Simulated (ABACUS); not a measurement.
## Tl2S under changes of volume

One of the cells (28.710 Å³/atom); the others are scaled copies at fixed shape and fractional positions:

```
Tl S
1.0
     4.05000    0.00000    0.00000
    -2.02500    3.50740    0.00000
     0.00000    0.00000    6.06333
Tl S
2 1
Direct
  0.66667 0.33333 0.27420
  0.33333 0.66667 0.72580
  0.00000 0.00000 0.00000
```

The cell comes from a database or a generator and needn't be the stable form of this composition.

```yaml
Program: ABACUS 3.10.1
Functional: PBE
Potentials_or_basis: PseudoDojo NC SR 0.4.1 PBE standard
Cutoff: 830 eV
Density_cutoff: 3320 eV
Basis: plane waves
k_mesh: 8 × 8 × 5
Occupations: fermi-dirac, width 0.05 eV
Spin: no spin polarisation
```

| volume (Å³/atom) | energy over the lowest point (meV/atom) | pressure (GPa) | largest force (eV/Å) |
| --- | --- | --- | --- |
| 26.987 | ? | ? | ? |
| 27.561 | 58.87 | 5.4 | 0.378 |
| 28.136 | 41.13 | 4.4 | 0.267 |
| 28.710 | 26.65 | 3.6 | 0.161 |
| 29.284 | 15.08 | 2.8 | 0.065 |
| 29.858 | 6.26 | 2.1 | 0.021 |
| 30.432 | 0.00 | 1.4 | 0.101 |

Q: What does the run at 26.987 Å³/atom give?

A: Energy over the lowest point 80.41 meV/atom; pressure 6.5 GPa; largest force 0.493 eV/Å.

Worked out: A Birch-Murnaghan fit of order 3 (a polynomial in V^(-2/3)) to the other rows has no minimum within the range. It gives 79.99 meV/atom at 26.987 Å³/atom, against the run's 80.41, and -dE/dV = 6.4 GPa, against 6.5.

Energies are extrapolated to zero smearing.

Timing: 7 timed runs behind this (PBE equation of state; inputs of 3 atoms) took 8.9 to 9.3 s of wall time each (median 9.1 s), on 4 MPI ranks of AMD EPYC 9R45 (Zen 5). Launch command: `OMP_NUM_THREADS=1 mpirun -np 4 abacus > log`. The hosts were shared with other jobs.
